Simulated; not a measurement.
NbRu:

```
Ru Nb
1.0
     3.00000    0.00000    0.00000
     0.00000    3.00000    0.00000
     0.00000    0.00000    3.38000
Ru Nb
1 1
Direct
  0.50000 0.50000 0.50000
  0.00000 0.00000 0.00000
```

Base run:

* Program: an electronic-structure code
* Functional: r2SCAN
* Potentials or basis: all-electron LAPW, scalar-relativistic
* Cutoff: 256 eV
* Density cutoff: 1025 eV
* Basis error allowed: 0.001 eV/atom
* k mesh: 9 × 9 × 8
* Occupations: fermi-dirac, width 0.05 eV
* Spin: no spin polarisation

Its results: pressure 9.8 GPa.

Q: The run is repeated on the same cell with these changes: functional from r2SCAN to PBEsol; potentials or basis from all-electron LAPW, scalar-relativistic to all-electron LAPW, inner shells corrected to Dirac's equation. What comes out?

A: Pressure 4.6 GPa.

Not every run made on this cell is shown here.

Cost: of two timed runs behind this (inputs of 2 atoms), the shorter took 28 s of wall time and the longer 33 s, on one thread of AMD EPYC 7R43 (Zen 3) or Arm Neoverse V2. The hosts were shared, and the program was a development build.
